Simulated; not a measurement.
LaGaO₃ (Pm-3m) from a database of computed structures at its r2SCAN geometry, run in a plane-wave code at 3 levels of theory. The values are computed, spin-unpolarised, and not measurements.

The HSE06 input:
```yaml
crystal:
  lattice:
    - [3.8781520801, 0.0, 0.0]
    - [0.0, 3.8781520801, 0.0]
    - [0.0, 0.0, 3.8781520801]
  atoms:
    - { symbol: La, position: [0.5, 0.5, 0.5] }
    - { symbol: Ga, position: [0.0, 0.0, 0.0] }
    - { symbol: O, position: [0.0, 0.5, 0.0] }
    - { symbol: O, position: [0.0, 0.0, 0.5] }
    - { symbol: O, position: [0.5, 0.0, 0.0] }
kpoints:
  mp_grid: { grid: [4, 4, 4] }
  band_path:
    path: [[0.0, 0.0, 0.0], [0.0, 0.5, 0.0], [0.5, 0.5, 0.0], [0.5, 0.5, 0.5]]
    npoints: 1
hamiltonian:
  xc: hse06
scf:
  occupations: { method: fixed }
  n_extra_bands: 5
output:
  forces: true
  stress: true
  eigenvalues: true
```

Main results, then, where recorded, the levels near the gap in eV from the Fermi energy (columns number the bands from 0), one row a point of the path (Γ, X, M, R):
```
Crystal: 5 atoms, lattice volume = 58.328 Å³
Symmetry: 48 space group operations
Space group: Pm-3m (ITA 221)
```
```
Basis set: ecut = 420 eV, 1141 PW (Γ)
k-points: 10 of 64
Exchange kernel: α = 0.2500, screened, ω = 0.2079 Å⁻¹, Wigner–Seitz truncation, v(0) = 1031.7357 eV·Å³, q-mesh 4×4×4
hybrid outer 1: dexx = +3.532e-2 eV, tail = 1.86e-4 eV
hybrid outer 2: dexx = +3.132e-6 eV, tail = 4.74e-8 eV, Δε = 6.32e-3 eV
hybrid SCF converged: 2 outer / 11 inner (+2 warm-up)
Free energy (F): -11745.718273 eV
Fermi energy:    10.602459 eV
--- Stress (GPa, compression-positive) ---
       -1.088111       0.000000       0.000000
        0.000000      -1.088111       0.000000
        0.000000       0.000000      -1.088111
  P = ⅓ Tr σ = -1.0881 GPa (-10.881 kbar)
```
```tsv
band_18	band_19	band_20	band_21	band_22	band_23
-0.265	-0.265	-0.265	4.728	4.728	5.674
-1.474	-1.187	-1.187	6.827	7.072	7.183
-1.484	-0.090	-0.064	6.862	6.862	7.189
0.000	0.000	0.000	6.618	6.618	6.618
```

The HSE06 gap is indirect, 4.73 eV (R to Γ), below the direct gap of 4.99 eV at Γ.

Problem. In the first input these blocks are replaced (the band path and keys that only write files left aside):
```yaml
crystal:
  # lattice and atoms as above
  host: atoms
hamiltonian:
  xc:
    exchange: pbe
    correlation: pbe
    exx: { coeff: inverse_dielectric }
```
What comes out?

Solution.
```
ε∞ on k-mesh 4×4×4 of a primitive cell: xx 5.2286, yy 5.2286, zz 5.2286; 3/Tr ε∞, of that cell with its empty space = 0.19125512087315255
Basis set: ecut = 420 eV, 1141 PW (Γ)
k-points: 10 of 64
hybrid outer 1: dexx = +2.219e-2 eV, tail = 5.28e-5 eV
hybrid outer 2: dexx = +9.180e-7 eV, tail = 3.14e-8 eV, Δε = 2.26e-3 eV
hybrid SCF converged: 2 outer / 12 inner (+2 warm-up)
Free energy (F): -11743.956208 eV
Fermi energy:    10.558954 eV
--- Stress (GPa, compression-positive) ---
        0.358285       0.000000       0.000000
        0.000000       0.358285       0.000000
        0.000000       0.000000       0.358285
  P = ⅓ Tr σ = 0.3583 GPa (3.583 kbar)
```
```tsv
band_18	band_19	band_20	band_21	band_22	band_23
-0.261	-0.261	-0.261	4.964	4.964	5.791
-1.447	-1.177	-1.177	6.731	6.957	7.058
-1.460	-0.082	-0.061	6.761	6.761	7.069
0.000	0.000	0.000	6.833	6.833	6.833
```
The DDH-PBE0 gap is indirect, 4.96 eV (R to Γ), below the direct gap of 5.22 eV at Γ. The mean stress, +0.4 GPa, is small, and the program warns that its thresholds are loose for a hybrid's stress.

Hartree-Fock. Against the first input these blocks differ (the band path and keys that only write files left aside):
```yaml
hamiltonian:
  xc: hf
```

```
Basis set: ecut = 420 eV, 1141 PW (Γ)
k-points: 10 of 64
hybrid outer 1: dexx = +2.004e0 eV, tail = 2.56e-2 eV
hybrid outer 2: dexx = +3.240e-3 eV, tail = 1.63e-4 eV, Δε = 7.26e-2 eV
hybrid outer 3: dexx = +2.376e-5 eV, tail = 1.25e-6 eV, Δε = 8.43e-3 eV
hybrid outer 4: dexx = +1.337e-7 eV, tail = 3.39e-8 eV, Δε = 4.50e-4 eV, ΔF = 1.63e-29 eV/Å
hybrid SCF converged: 4 outer / 19 inner (+3 warm-up)
Free energy (F): -11609.658262 eV
Fermi energy:    6.891564 eV
--- Stress (GPa, compression-positive) ---
        2.320637       0.000000       0.000000
        0.000000       2.320637       0.000000
        0.000000       0.000000       2.320637
  P = ⅓ Tr σ = 2.3206 GPa (23.206 kbar)
```
```tsv
band_18	band_19	band_20	band_21	band_22	band_23
-0.264	-0.264	-0.264	12.870	12.870	15.201
-1.799	-1.345	-1.345	15.834	16.095	16.317
-1.738	-0.109	-0.101	16.532	16.707	18.933
0.000	0.000	0.000	15.201	15.201	15.201
```

Hartree-Fock gives an indirect gap of 12.87 eV, from R to Γ; the least direct gap is 13.13 eV at Γ. The mean pressure is +2.3 GPa (compression positive), so Hartree-Fock would enlarge the cell's volume. (The program warns that its thresholds are loose for a hybrid's stress.)

Totals of different functionals can't be compared.

Spin-orbit coupling is left out.

The meshes of the hybrids are coarse, so their gaps aren't converged to the digits shown.

Cost: 7 timed runs behind this (inputs of 5 atoms) took 1.3 to 36 s of wall time each (median 16 s), on 4 threads of Arm Neoverse V1. For example: PBE band structure, 1.3 s; PBE relaxation, 1.9 s; r2SCAN relaxation, 5.8 s; HSE06 single point, 27 s. Launch command: `dft run input.yaml --threads 4 --pin off --max-ram 5529MiB --backend cpu --events-out ev --progress --plain --runs-dir out`. The times give a sense of scale, and aren't a controlled comparison. The machines were shared, and the program was a development build.
